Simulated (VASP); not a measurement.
HgS: single point with PBE

The system is HgS.

```
Hg S
1.0
     0.00000    2.92585    2.92585
     2.92585    0.00000    2.92585
     2.92585    2.92585    0.00000
Hg S
1 1
Direct
  0.00000 0.00000 0.00000
  0.75000 0.75000 0.75000
```

Measurements of this composition are mostly on another form, of space group No. 152.

```json
{"Program": "VASP 6.6.1", "Task": "single point", "Functional": "PBE", "Potentials or basis": "VASP PAW PBE potentials, release 64 (Hg, S)", "Cutoff": "520 eV", "k mesh": "8 × 8 × 8", "Occupations": "gaussian, width 0.022 eV", "Spin": "no spin polarisation"}
```

The pressure is 4.6 GPa and the band gap on the k mesh is none (metal or under the smearing width).

Levels at points of the mesh, in eV from the Fermi level:
| k point | band 5 | band 6 | band 7 | band 8 | band 9 | band 10 | band 11 | band 12 | band 13 | band 14 |
| --- | --- | --- | --- | --- | --- | --- | --- | --- | --- | --- |
| (0.00, 0.00, 0.00) | -6.20 | -6.20 | -0.45 | -0.01 | -0.01 | -0.01 | 6.02 | 6.02 | 6.02 | 9.96 |
| (0.50, 0.00, 0.00) | -6.13 | -5.79 | -5.53 | -0.99 | -0.99 | 1.60 | 6.76 | 6.76 | 6.94 | 10.21 |
| (0.50, 0.50, 0.00) | -6.04 | -5.77 | -4.88 | -2.35 | -2.35 | 3.22 | 3.42 | 8.56 | 10.26 | 10.26 |

Wall time 8.6 s on 1 thread of Intel(R) Xeon(R) 6975P-C (Granite Rapids), with other jobs on the host, peak memory 0.18 GiB.

The run has no spin-orbit coupling, so splittings on Hg are missing.
